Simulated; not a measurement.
Pressure against volume: CdS

```cif
data_structure
_symmetry_space_group_name_H-M 'F-43m'
_symmetry_Int_Tables_number 216
_cell_length_a 5.8200
_cell_length_b 5.8200
_cell_length_c 5.8200
_cell_angle_alpha 90.000
_cell_angle_beta 90.000
_cell_angle_gamma 90.000
_cell_volume 197.14
loop_
_atom_site_label
_atom_site_type_symbol
_atom_site_symmetry_multiplicity
_atom_site_Wyckoff_symbol
_atom_site_fract_x
_atom_site_fract_y
_atom_site_fract_z
_atom_site_occupancy
Cd1 Cd 4 a 0.00000 0.00000 0.00000 1
S1 S 4 c 0.25000 0.25000 0.25000 1
```

The runs use the primitive cell with vectors (0.000, 2.910, 2.910), (2.910, 0.000, 2.910), (2.910, 2.910, 0.000) Å, to which the k mesh refers.

The cell is COD entry 1011260, as deposited and not checked against the literature; nothing was relaxed. It is an old determination, and later ones may differ.

All numbers are computed: DFT, PBE, all-electron LAPW, scalar-relativistic; DFT, PBE, PAW with the program's default frozen-core files, scalar-relativistic.

For LAPW: a Γ-centred 9×9×9 k mesh, Fermi–Dirac smearing of 0.03 eV, basis error target 0.5 meV/atom, no spin polarisation. PAW takes a cutoff of 420 eV at this cell. The runs share mesh, smearing and spin set-up. Plane-wave (PAW) pressures include the program's estimate of the Pulay term.

The cell above is scaled evenly, with fractional coordinates and shape held.

| V/V(cell) | V (Å³/atom) | P, LAPW (GPa) | P, PAW (GPa) | gap on the k mesh, LAPW (eV) | free energy over the lowest listed, PAW (meV/atom) |
| --- | --- | --- | --- | --- | --- |
| 0.9405 | 23.176 | 8.11 | 8.07 | 1.29 | 64.3 |
| 0.9800 | 24.149 | 4.77 | 4.73 | 1.20 | 25.7 |
| 1.0000 | 24.642 | 3.33 | 3.30 | 1.16 | 13.4 |
| 1.0200 | 25.135 | 2.04 | 2.01 | 1.12 | 5.3 |
| 1.0600 | 26.121 | -0.17 | -0.20 | 1.03 | 0.0 |

(1) What do Birch–Murnaghan fits to the pressures give?

Answers

(1) LAPW: V0 = 26.04 Å³/atom, B0 = 53 GPa, B0′ = 4.5; PAW: V0 = 26.02 Å³/atom, B0 = 53 GPa, B0′ = 4.5.

Cost: 10 timed runs behind this (inputs of 2 atoms) took 3.2 to 21 s of wall time each (median 13 s), on one thread of Arm Neoverse V2. Launch command: `dft run input.yaml --threads 1 --pin off --max-ram 2048MiB --backend cpu --events-out ev --progress --plain --runs-dir out`. The hosts were shared, so the times are rough. The program was a development build.
